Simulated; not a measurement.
Predict the output of the script below (unnamed code's Python interface).

`run_bands.py`:
```python
'''Band structure of Cs2LiLaCl6.'''

from collections import Counter
from pathlib import Path
import json

import dft as az
import numpy as np
from pymatgen.core import Lattice, Structure
from pymatgen.io.ase import AseAtomsAdaptor


def main() -> None:
    pmg_structure = Structure(
        Lattice([(0.0, 5.427377, 5.427377), (5.427377, 0.0, 5.427377), (5.427377, 5.427377, 0.0)]),
        ['Cs', 'Cs', 'Li', 'La', 'Cl', 'Cl', 'Cl', 'Cl', 'Cl', 'Cl'],
        [
            (0.75, 0.75, 0.75),
            (0.25, 0.25, 0.25),
            (0.5, 0.5, 0.5),
            (0.0, 0.0, 0.0),
            (0.743842, 0.256158, 0.256158),
            (0.256158, 0.256158, 0.743842),
            (0.256158, 0.743842, 0.743842),
            (0.256158, 0.743842, 0.256158),
            (0.743842, 0.256158, 0.743842),
            (0.743842, 0.743842, 0.256158),
        ],
    )
    cs2lilacl6 = az.Crystal.from_ase(AseAtomsAdaptor.get_atoms(pmg_structure))

    # high-symmetry points in fractions of the reciprocal vectors
    path = [
        ('K', (0.375, 0.375, 0.75)),
        ('G', (0.0, 0.0, 0.0)),
        ('L', (0.5, 0.5, 0.5)),
        ('W', (0.5, 0.25, 0.75)),
        ('X', (0.5, 0.0, 0.5)),
    ]
    setup = (
        cs2lilacl6.calculation()
        .functional('PBE', dispersion='D4')
        .basis(470)
        .kpoints(4, 4, 4)
        .occupations('fixed')
        .scf(max_iterations=80, extra_bands=16, lower_state_search='off')
        .band_structure([point for _, point in path], intervals=10)
        .scf(extra_bands=6)
        .density()
        .electron_localization_function()
        .output_files(volumetric_format='npy')
        .band_table()
    )
    done = setup.run(events_out='events.ndjson')
    data = done.report
    with open('events.ndjson') as stream:
        kinds = Counter(json.loads(line)['event'] for line in stream)
    print('events:', {kind: kinds[kind] for kind in ('scf_iter', 'scf_done', 'notice', 'finished')})

    print(f'free energy      {data["free_energy_ev"]:.5f} eV')
    print(f'per atom         {data["free_energy_ev"] / len(done.lattice.sites):.5f} eV')
    print(f'SCF iterations   {data["n_iterations"]}  (converged: {data["converged"]})')

    # ELF is 0.5 in a uniform gas and nears 1 where pairs localise
    folder = Path(done.write_results('elf'))
    elf = np.load(folder / 'elf.npy')
    peak = np.unravel_index(elf.argmax(), elf.shape)
    print(f'largest ELF {elf.max():.3f} at grid fractions', np.round(np.array(peak) / elf.shape, 3))
    for level in (0.2, 0.5, 0.7, 0.8, 0.9):
        print(f'share of the cell with ELF over {level}: {np.mean(elf > level):.3f}')

    fermi = data['fermi_energy_ev']
    print('levels less the Fermi level (eV) at the first k-points')
    for k, levels in list(zip(data['kpoints_frac'], data['eigenvalues_ev']))[:4]:
        print('k = ({:.3f}, {:.3f}, {:.3f})'.format(*k))
        print('   ', ' '.join(f'{e - fermi:.3f}' for e in levels))

    bands = done.band_structure()
    fermi = bands.fermi_energy_ev
    for spin, channel in enumerate(bands.channels):
        print('channel', spin, '- computed levels within 4 eV of the Fermi level')
        for i, (label, _) in enumerate(path):
            levels = channel.eigenvalues_ev[i * 10] - fermi
            print(f'  {label:3s}', ' '.join(f'{e:7.3f}' for e in levels if abs(e) < 4))


if __name__ == '__main__':
    main()
```

```console
$ python run_bands.py
events: {'scf_iter': 6, 'scf_done': 1, 'notice': 2, 'finished': 1}
free energy      -24296.42778 eV
per atom         -2429.64278 eV
SCF iterations   6  (converged: True)
largest ELF 0.999 at grid fractions [0.5 0.5 0.5]
share of the cell with ELF over 0.2: 0.491
share of the cell with ELF over 0.5: 0.346
share of the cell with ELF over 0.7: 0.242
share of the cell with ELF over 0.8: 0.160
share of the cell with ELF over 0.9: 0.001
levels less the Fermi level (eV) at the first k-points
k = (0.000, 0.000, 0.000)
    -43.801 -30.239 -19.005 -18.995 -14.470 -14.470 -14.470 -12.739 -12.475 -12.475 -11.978 -11.978 -11.978 -5.933 -5.933 -5.933 -5.835 -5.835 -5.835 -2.299 -1.343 -1.343 -1.308 -1.308 -1.308 -1.262 -1.262 -1.262 -0.528 -0.528 -0.528 -0.261 -0.261 -0.261 -0.000 -0.000 0.000 4.505 4.587 4.587 4.587 4.683 4.683
k = (0.000, 0.000, 0.250)
    -43.801 -30.239 -19.004 -18.997 -14.479 -14.467 -14.467 -12.681 -12.515 -12.515 -12.043 -11.938 -11.938 -5.907 -5.907 -5.873 -5.837 -5.837 -5.808 -2.132 -1.678 -1.678 -1.475 -1.281 -1.238 -1.238 -0.869 -0.869 -0.664 -0.664 -0.591 -0.458 -0.281 -0.281 -0.123 -0.123 -0.085 4.510 4.577 4.577 4.596 4.647 4.691
k = (0.000, 0.000, -0.500)
    -43.801 -30.239 -19.000 -19.000 -14.488 -14.464 -14.464 -12.609 -12.550 -12.550 -12.121 -11.903 -11.903 -5.862 -5.862 -5.858 -5.858 -5.796 -5.796 -1.919 -1.822 -1.822 -1.594 -1.150 -1.146 -1.070 -1.070 -0.952 -0.952 -0.528 -0.528 -0.333 -0.333 -0.290 -0.287 -0.287 -0.268 4.514 4.570 4.570 4.604 4.624 4.699
k = (0.000, 0.250, 0.250)
    -43.801 -30.239 -19.003 -18.997 -14.471 -14.471 -14.471 -12.678 -12.562 -12.473 -11.981 -11.981 -11.959 -5.898 -5.898 -5.860 -5.823 -5.823 -5.822 -2.156 -1.825 -1.471 -1.346 -1.303 -1.303 -1.112 -1.112 -0.770 -0.624 -0.624 -0.605 -0.570 -0.366 -0.366 -0.199 -0.199 -0.007 4.512 4.578 4.578 4.591 4.652 4.681
channel 0 - computed levels within 4 eV of the Fermi level
  K    -2.194  -1.676  -1.631  -1.458  -1.342  -1.050  -1.002  -0.950  -0.836  -0.798  -0.738  -0.694  -0.599  -0.541  -0.421  -0.412  -0.349  -0.103
  G    -2.299  -1.343  -1.343  -1.308  -1.308  -1.308  -1.262  -1.262  -1.262  -0.528  -0.528  -0.528  -0.261  -0.261  -0.261   0.000   0.000   0.000
  L    -1.919  -1.822  -1.822  -1.594  -1.150  -1.146  -1.070  -1.070  -0.952  -0.952  -0.528  -0.528  -0.333  -0.333  -0.290  -0.287  -0.287  -0.268
  W    -2.158  -1.843  -1.454  -1.454  -1.335  -1.114  -1.114  -0.891  -0.760  -0.730  -0.730  -0.719  -0.579  -0.526  -0.512  -0.512  -0.200  -0.200
  X    -2.302  -1.634  -1.350  -1.329  -1.246  -1.246  -1.204  -0.911  -0.911  -0.696  -0.696  -0.677  -0.654  -0.625  -0.625  -0.362  -0.362  -0.013
```

Reading the output:
- The settings weren't tested for convergence.
- The computed bands are complete only to about 4.6 eV above the Fermi level.
- With fixed filling the reported Fermi level is the top filled level among the k-points of the SCF.
- Grid values close to the nuclei reflect the PAW or pseudopotential construction, not the all-electron fields.
- This cell is a computed structure, which may not be the phase found in nature.
- Gaps and levels are Kohn-Sham values on a finite set of k-points, without spin-orbit coupling.
- Timing: 12 s on 1 thread of Intel(R) Xeon(R) 6975P-C (Granite Rapids) (shared host), peak memory 0.87 GiB.

(Lines on the test bed's own set-up are left out of the output.)
